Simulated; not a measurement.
Run this with the program's Python interface and show what comes out.

The script reads `cu.extxyz`:
```text
1
Lattice="-1.44279332 1.44279332 1.37608145 1.44279332 -1.44279332 1.37608145 1.44279332 1.44279332 -1.37608145" Properties=species:S:1:pos:R:3 pbc="T T T"
Cu    0.00000000    0.00000000    0.00000000
```

`cu.py`
```python
"""Stop the SCF of Cu from a callback once the residual is small."""

import dft


def main() -> None:
    cell = dft.Crystal.from_extxyz("cu.extxyz")

    calc = (
        cell.calculation()
        .functional("LDA")
        .kpoints(7, center="monkhorst-pack")
        .occupations(dft.OccupationsMethod.COLD, width=0.3)
    )

    token = dft.CancelToken()


    def watch(event):
        if event["event"] == "scf_iter":
            row = event["data"]
            print(f"iteration {row['iter']:2d}  Harris-Foulkes {row['harris_foulkes_ev']:.5f} eV  residual {row['dr2_ev']:.2e} eV")
            if row["dr2_ev"] < 1e-3:
                token.cancel()


    try:
        calc.session().plan().execute(on_event=watch, cancel=token)
        print("finished before the stop was seen")
    except dft.CancelledError:
        print("stopped by the token")


if __name__ == "__main__":
    main()
```

```console
$ python cu.py
DeckWarning: basis.ecutwfc = 420 eV, auto-derived from the records' recommended cutoffs: set by Cu (normal level)
iteration  1  Harris-Foulkes -6555.68772 eV  residual 2.40e-02 eV
iteration  2  Harris-Foulkes -6555.68132 eV  residual 4.54e-04 eV
stopped by the token
```
(Warnings from the package without file and line.)

These settings explore the input space; cutoff and mesh may be short of convergence. This isn't the structure that Cu takes at ambient conditions. Run time: 0.7 s on 1 thread of Intel(R) Xeon(R) Platinum 8488C (Sapphire Rapids), on a shared host, peak memory 0.31 GiB.

(Lines on the test bed's own set-up are left out of the output.)
